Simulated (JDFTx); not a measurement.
# InAs (F-43m) in JDFTx: equation of state

How stiff is InAs in PBE, and what volume does it want? The cell is scaled to several volumes.

Program: JDFTx 1.7.0 (patched build). These are calculated values, not measurements. Logs are shortened: lines on timing, memory, paths and dates and some standing lists are left out, and cuts for length are marked. The log counts tension as positive stress, the text compression.

## (1) The crystal as given

Symmetry: F-43m, No. 216, cubic system. Conventional cell: a = 6.036 Å, b = 6.036 Å, c = 6.036 Å, α = 90.00°, β = 90.00°, γ = 90.00°. Around In (site symmetry -43m) lie 4 As at 2.61 Å. Around As (site symmetry -43m) lie 4 In at 2.61 Å.

## (2) Equation of state, PBE, 25.84 Å³/atom (volume scaled by 0.94)

The input, InAs.in:

```
lattice \
    0.0000000000     5.5867690732     5.5867690732 \
    5.5867690732     0.0000000000     5.5867690732 \
    5.5867690732     5.5867690732     0.0000000000
coords-type Lattice
ion In     0.0000000000     0.0000000000     0.0000000000 1
ion As     0.7500000000     0.7500000000     0.7500000000 1

ion-species pseudo/In.upf
ion-species pseudo/As.upf
elec-cutoff 42
elec-ex-corr gga-PBE
kpoint-folding 8 8 8
elec-smearing Fermi 0.0018374661
elec-n-bands 21
electronic-SCF nIterations 100 energyDiffThreshold 1e-09
electronic-minimize nIterations 30 energyDiffThreshold 1e-7
forces-output-coords Cartesian

dump-name run.$VAR
dump End Ecomponents EigStats BandEigs Kpoints Forces Stress
```

Potentials or basis: PseudoDojo-SR-PBE-0.5-standard.

The run is started by

```
jdftx -c 1 -i InAs.in -o InAs.out
```

The log of the run:

```text
*************** JDFTx 1.7.0 (patched build) ***************

Input parsed successfully to the following command list (including defaults):

basis kpoint-dependent
coords-type Lattice
core-overlap-check vector
coulomb-interaction Periodic
davidson-band-ratio 1.1
dump End Forces BandEigs EigStats Ecomponents Stress Kpoints
dump-name run.$VAR
elec-cutoff 42
elec-eigen-algo Davidson
elec-ex-corr gga-PBE
elec-n-bands 21 1
elec-smearing Fermi 0.00183747
electronic-minimize  \
	dirUpdateScheme      FletcherReeves \
	linminMethod         DirUpdateRecommended \
	nIterations          30 \
	history              15 \
	knormThreshold       0 \
	maxThreshold         no \
	energyDiffThreshold  1e-07 \
	nEnergyDiff          2 \
	convergeAll          no \
	alphaTstart          1 \
	alphaTmin            1e-10 \
	updateTestStepSize   yes \
	alphaTreduceFactor   0.1 \
	alphaTincreaseFactor 3 \
	nAlphaAdjustMax      3 \
	wolfeEnergy          0.0001 \
	wolfeGradient        0.9 \
	abortOnFailedStep    no \
	fdTest               no
electronic-scf  \
	nIterations	100 \
	energyDiffThreshold	1e-09 \
	residualThreshold	1e-07 \
	mixFraction	0.5 \
	qMetric	0.8 \
	history	10 \
	nEigSteps	2 \
	eigDiffThreshold	1e-08 \
	mixedVariable	Density \
	qKerker	0.8 \
	qKappa	-1 \
	verbose	no \
	mixFractionMag	1.5
exchange-regularization WignerSeitzTruncated
fluid None
fluid-ex-corr lda-TF lda-PZ
fluid-gummel-loop 10 1.000000e-05
fluid-minimize  \
	dirUpdateScheme      PolakRibiere \
	linminMethod         DirUpdateRecommended \
	nIterations          100 \
	history              15 \
	knormThreshold       0 \
	maxThreshold         no \
	energyDiffThreshold  0 \
	nEnergyDiff          2 \
	convergeAll          no \
	alphaTstart          1 \
	alphaTmin            1e-10 \
	updateTestStepSize   yes \
	alphaTreduceFactor   0.1 \
	alphaTincreaseFactor 3 \
	nAlphaAdjustMax      3 \
	wolfeEnergy          0.0001 \
[... 131 lines left out ...]
Reduced to 29 k-points under symmetry.
Computing the number of bands and number of electrons
Calculating initial fillings.
nElectrons:  28.000000   nBands: 21   nStates: 29

----- Setting up reduced wavefunction bases (one per k-point) -----
average nbasis = 4533.857 , ideal nbasis = 4533.985

---------- Setting up ewald sum ----------
Optimum gaussian width for ewald sums = 2.537414 bohr.
Real space sum over 1331 unit cells with max indices [  5  5  5  ]
Reciprocal space sum over 2197 terms with max indices [  6  6  6  ]

---------- Allocating electronic variables ----------
Initializing wave functions:  linear combination of atomic orbitals
Note: number of bands (21) exceeds available atomic orbitals (18)
In pseudo-atom occupations:   s ( 2 )  p ( 1 )  d ( 10 )
As pseudo-atom occupations:   s ( 2 )  p ( 3 )  d ( 10 )
	FillingsUpdate:  mu: +0.356313236  nElectrons: 28.000000
LCAOMinimize: Iter:   0  F: -152.5708099677126199  |grad|_K:  1.666e-03  alpha:  1.000e+00
	FillingsUpdate:  mu: +0.343192588  nElectrons: 28.000000
LCAOMinimize: Iter:   1  F: -152.5801584865244820  |grad|_K:  3.540e-05  alpha:  5.132e-01  linmin: -1.595e-01  cgtest:  5.559e-01
LCAOMinimize: Encountered beta<0, resetting CG.
	FillingsUpdate:  mu: +0.343129261  nElectrons: 28.000000
LCAOMinimize: Iter:   2  F: -152.5801644898029963  |grad|_K:  1.001e-05  alpha:  7.486e-01  linmin: -6.623e-04  cgtest:  1.002e-02
	FillingsUpdate:  mu: +0.343220690  nElectrons: 28.000000
LCAOMinimize: Iter:   3  F: -152.5801648989306045  |grad|_K:  1.027e-06  alpha:  6.375e-01  linmin: -2.472e-04  cgtest: -2.622e-02
	FillingsUpdate:  mu: +0.343216589  nElectrons: 28.000000
LCAOMinimize: Iter:   4  F: -152.5801649052336586  |grad|_K:  4.460e-08  alpha:  9.337e-01  linmin:  4.818e-05  cgtest: -1.127e-02
LCAOMinimize: Converged (|Delta F|<1.000000e-06 for 2 iters).

-------- Electronic minimization -----------
Will mix electronic density at each iteration.
	FillingsUpdate:  mu: +0.343216589  nElectrons: 28.000000
	FillingsUpdate:  mu: +0.332807993  nElectrons: 28.000000
SCF: Cycle:  0   F: -152.617286718277910   dF: -3.712e-02   |Residual|: 4.298e-02   |deigs|: 1.743e-01
	FillingsUpdate:  mu: +0.333553906  nElectrons: 28.000000
SCF: Cycle:  1   F: -152.617961235222594   dF: -6.745e-04   |Residual|: 2.403e-02   |deigs|: 7.365e-03
	FillingsUpdate:  mu: +0.335665496  nElectrons: 28.000000
SCF: Cycle:  2   F: -152.618076558541333   dF: -1.153e-04   |Residual|: 4.501e-03   |deigs|: 2.894e-03
	FillingsUpdate:  mu: +0.336454470  nElectrons: 28.000000
SCF: Cycle:  3   F: -152.618092942880509   dF: -1.638e-05   |Residual|: 1.810e-03   |deigs|: 1.722e-03
	FillingsUpdate:  mu: +0.336764870  nElectrons: 28.000000
SCF: Cycle:  4   F: -152.618095938073310   dF: -2.995e-06   |Residual|: 7.438e-04   |deigs|: 3.564e-04
	FillingsUpdate:  mu: +0.336810270  nElectrons: 28.000000
SCF: Cycle:  5   F: -152.618097081110733   dF: -1.143e-06   |Residual|: 2.146e-04   |deigs|: 1.094e-04
	FillingsUpdate:  mu: +0.336887794  nElectrons: 28.000000
SCF: Cycle:  6   F: -152.618097871361527   dF: -7.903e-07   |Residual|: 7.423e-05   |deigs|: 1.454e-04
	FillingsUpdate:  mu: +0.336889054  nElectrons: 28.000000
SCF: Cycle:  7   F: -152.618098187965217   dF: -3.166e-07   |Residual|: 1.484e-05   |deigs|: 8.318e-05
	FillingsUpdate:  mu: +0.336888186  nElectrons: 28.000000
SCF: Cycle:  8   F: -152.618098349556220   dF: -1.616e-07   |Residual|: 1.289e-05   |deigs|: 6.603e-05
	FillingsUpdate:  mu: +0.336888542  nElectrons: 28.000000
SCF: Cycle:  9   F: -152.618098407973946   dF: -5.842e-08   |Residual|: 6.340e-06   |deigs|: 9.926e-05
	FillingsUpdate:  mu: +0.336888783  nElectrons: 28.000000
SCF: Cycle: 10   F: -152.618098437598377   dF: -2.962e-08   |Residual|: 3.297e-06   |deigs|: 5.829e-05
	FillingsUpdate:  mu: +0.336888851  nElectrons: 28.000000
SCF: Cycle: 11   F: -152.618098447462188   dF: -9.864e-09   |Residual|: 1.999e-06   |deigs|: 2.109e-05
	FillingsUpdate:  mu: +0.336888845  nElectrons: 28.000000
SCF: Cycle: 12   F: -152.618098453245750   dF: -5.784e-09   |Residual|: 1.353e-06   |deigs|: 2.325e-05
	FillingsUpdate:  mu: +0.336888819  nElectrons: 28.000000
SCF: Cycle: 13   F: -152.618098454974700   dF: -1.729e-09   |Residual|: 1.200e-06   |deigs|: 1.187e-05
	FillingsUpdate:  mu: +0.336888809  nElectrons: 28.000000
SCF: Cycle: 14   F: -152.618098456308871   dF: -1.334e-09   |Residual|: 1.366e-06   |deigs|: 1.949e-05
	FillingsUpdate:  mu: +0.336888809  nElectrons: 28.000000
SCF: Cycle: 15   F: -152.618098456669514   dF: -3.606e-10   |Residual|: 1.575e-06   |deigs|: 7.084e-06
	FillingsUpdate:  mu: +0.336888812  nElectrons: 28.000000
SCF: Cycle: 16   F: -152.618098456920649   dF: -2.511e-10   |Residual|: 1.717e-06   |deigs|: 1.036e-05
SCF: Converged (|Delta E|<1.000000e-09 for 2 iters).

Setting wave functions to eigenvectors of Hamiltonian

# Stress tensor in Cartesian coordinates [Eh/a0^3]:
[  -0.00031196            0            0  ]
[            0  -0.00031196            0  ]
[            0            0  -0.00031196  ]

# Ionic positions in lattice coordinates:
ion In   0.000000000000000   0.000000000000000   0.000000000000000 1
ion As   0.750000000000000   0.750000000000000   0.750000000000000 1

# Forces in Cartesian coordinates:
force In  -0.000000000000000  -0.000000000000000  -0.000000000000000 1
force As  -0.000000000000000   0.000000000000000  -0.000000000000000 1

# Energy components:
   Eewald =      -94.8307804450712695
       EH =       51.1224423155725631
     Eloc =     -136.0239381066193403
      Enl =      -67.0384875380937899
      Exc =      -43.8610226779246801
 Exc_core =       19.9118522886007696
       KE =      118.1018486460240524
-------------------------------------
     Etot =     -152.6180855175117017
       TS =        0.0000129394089364
-------------------------------------
        F =     -152.6180984569206487

IonicMinimize: Iter:   0  F: -152.618098456920649  |grad|_K:  1.807e-36
IonicMinimize: Converged (|grad|_K<1.000000e-04).

#--- Lowdin population analysis ---
# oxidation-state In +0.267
# oxidation-state As -0.235

Dumping 'run.eigStats' ...
	eMin: -0.958894 at state 20 ( [ +0.000000 +0.500000 +0.500000 ] spin 0 )
	HOMO: +0.332774 at state 0 ( [ +0.000000 +0.000000 +0.000000 ] spin 0 )
	mu  : +0.336889
	LUMO: +0.338290 at state 0 ( [ +0.000000 +0.000000 +0.000000 ] spin 0 )
	eMax: +0.824048 at state 19 ( [ +0.000000 +0.375000 -0.375000 ] spin 0 )
	HOMO-LUMO gap: +0.005516
	Optical gap  : +0.005516 at state 0 ( [ +0.000000 +0.000000 +0.000000 ] spin 0 )
Done!
```

Run time: 2.8 min. Hardware: 1 thread of Arm Neoverse V1, shared host; peak memory 0.16 GiB.

What came out:

```
Free energy            : -4152.9500 eV
Pressure               : 9.2 GPa
Band gap on the k mesh : 0.15 eV, direct
Loewdin charges        : In +0.27; As -0.23 e
```

Caveat: spin-orbit coupling is left out, which moves the levels of the heavy elements.

## (3) Equation of state, PBE, 26.39 Å³/atom (volume scaled by 0.96)

Edit InAs.in of step 2 so:

```diff
@@ -1,5 +1,5 @@
 lattice \
-    0.0000000000     5.5867690732     5.5867690732 \
-    5.5867690732     0.0000000000     5.5867690732 \
-    5.5867690732     5.5867690732     0.0000000000
+    0.0000000000     5.6261138136     5.6261138136 \
+    5.6261138136     0.0000000000     5.6261138136 \
+    5.6261138136     5.6261138136     0.0000000000
 coords-type Lattice
```

Potentials or basis: PseudoDojo-SR-PBE-0.5-standard.

The run is started by

```
jdftx -c 1 -i InAs.in -o InAs.out
```

Run time: 2.9 min. Hardware: 1 thread of Arm Neoverse V1, shared host; peak memory 0.17 GiB.

Results (log left out):

- Free energy: -4153.0069 eV
- Pressure: 7.4 GPa
- Band gap on the k mesh: none (metal or under the smearing width)
- Loewdin charges: In +0.27; As -0.23 e

## (4) Equation of state, PBE, 26.94 Å³/atom (volume scaled by 0.98)

Edit InAs.in of step 3 so:

```diff
@@ -1,5 +1,5 @@
 lattice \
-    0.0000000000     5.6261138136     5.6261138136 \
-    5.6261138136     0.0000000000     5.6261138136 \
-    5.6261138136     5.6261138136     0.0000000000
+    0.0000000000     5.6649158247     5.6649158247 \
+    5.6649158247     0.0000000000     5.6649158247 \
+    5.6649158247     5.6649158247     0.0000000000
 coords-type Lattice
```

The run is started by

```
jdftx -c 1 -i InAs.in -o InAs.out
```

It took 2.8 min on 1 thread of Arm Neoverse V1, shared host; peak memory 0.17 GiB.

The run converged. Its results:

```yaml
Free_energy: -4153.0521 eV
Pressure: 5.8 GPa
Band_gap_on_the_k_mesh: none (metal or under the smearing width)
Loewdin_charges: In +0.26; As -0.23 e
```

## (5) Equation of state, PBE, 27.49 Å³/atom

Edit InAs.in of step 4 so:

```diff
@@ -1,5 +1,5 @@
 lattice \
-    0.0000000000     5.6649158247     5.6649158247 \
-    5.6649158247     0.0000000000     5.6649158247 \
-    5.6649158247     5.6649158247     0.0000000000
+    0.0000000000     5.7031934441     5.7031934441 \
+    5.7031934441     0.0000000000     5.7031934441 \
+    5.7031934441     5.7031934441     0.0000000000
 coords-type Lattice
```

The run is started by

```
jdftx -c 1 -i InAs.in -o InAs.out
```

Run time: 2.8 min. Hardware: 1 thread of Arm Neoverse V1, shared host; peak memory 0.17 GiB.

Results (log left out):

* Free energy: -4153.0870 eV
* Pressure: 4.4 GPa
* Band gap on the k mesh: none (metal or under the smearing width)
* Loewdin charges: In +0.26; As -0.23 e

## (6) Equation of state, PBE, 28.04 Å³/atom (volume scaled by 1.02)

Edit InAs.in of step 5 so:

```diff
@@ -1,5 +1,5 @@
 lattice \
-    0.0000000000     5.7031934441     5.7031934441 \
-    5.7031934441     0.0000000000     5.7031934441 \
-    5.7031934441     5.7031934441     0.0000000000
+    0.0000000000     5.7409640380     5.7409640380 \
+    5.7409640380     0.0000000000     5.7409640380 \
+    5.7409640380     5.7409640380     0.0000000000
 coords-type Lattice
```

Potentials or basis: PseudoDojo-SR-PBE-0.5-standard.

The run is started by

```
jdftx -c 1 -i InAs.in -o InAs.out
```

Wall time 2.8 min (1 thread of Arm Neoverse V1, shared host); peak memory 0.17 GiB.

The run converged. Its results:

- Free energy: -4153.1124 eV
- Pressure: 3.1 GPa
- Band gap on the k mesh: none (metal or under the smearing width)
- Loewdin charges: In +0.26; As -0.23 e

## (7) Equation of state, PBE, 28.59 Å³/atom (volume scaled by 1.04)

Edit InAs.in of step 6 so:

```diff
@@ -1,5 +1,5 @@
 lattice \
-    0.0000000000     5.7409640380     5.7409640380 \
-    5.7409640380     0.0000000000     5.7409640380 \
-    5.7409640380     5.7409640380     0.0000000000
+    0.0000000000     5.7782440697     5.7782440697 \
+    5.7782440697     0.0000000000     5.7782440697 \
+    5.7782440697     5.7782440697     0.0000000000
 coords-type Lattice
```

The run is started by

```
jdftx -c 1 -i InAs.in -o InAs.out
```

It took 2.7 min on 1 thread of Arm Neoverse V1, shared host; peak memory 0.18 GiB.

Results (log left out):

| Quantity | Value |
| --- | --- |
| Free energy | -4153.1293 eV |
| Pressure | 1.9 GPa |
| Band gap on the k mesh | none (metal or under the smearing width) |
| Loewdin charges | In +0.26; As -0.23 e |

## (8) Equation of state, PBE, 29.14 Å³/atom (volume scaled by 1.06)

Edit InAs.in of step 7 so:

```diff
@@ -1,5 +1,5 @@
 lattice \
-    0.0000000000     5.7782440697     5.7782440697 \
-    5.7782440697     0.0000000000     5.7782440697 \
-    5.7782440697     5.7782440697     0.0000000000
+    0.0000000000     5.8150491644     5.8150491644 \
+    5.8150491644     0.0000000000     5.8150491644 \
+    5.8150491644     5.8150491644     0.0000000000
 coords-type Lattice
```

The run is started by

```
jdftx -c 1 -i InAs.in -o InAs.out
```

Wall time 2.8 min (1 thread of Arm Neoverse V1, shared host); peak memory 0.18 GiB.

The run converged. Its results:

```yaml
Free_energy: -4153.1386 eV
Pressure: 0.8 GPa
Band_gap_on_the_k_mesh: none (metal or under the smearing width)
Loewdin_charges: In +0.26; As -0.22 e
```

## (9) Equation of state, PBE

Potentials or basis: PseudoDojo-SR-PBE-0.5-standard.

This step only gathers the single runs of the series.

Results:

- Equilibrium volume: 29.62 Å³/atom (rough: see the caveat)
- Bulk modulus: 49 GPa (rough)

Energy against volume, from the lowest point:
| volume (Å³/atom) | energy (meV/atom) |
| --- | --- |
| 25.840 | 94.30 |
| 26.389 | 65.88 |
| 26.939 | 43.24 |
| 27.489 | 25.84 |
| 28.039 | 13.13 |
| 28.588 | 4.67 |
| 29.138 | 0.00 |

Caveat: the minimum lies near or beyond the end of the volumes run.
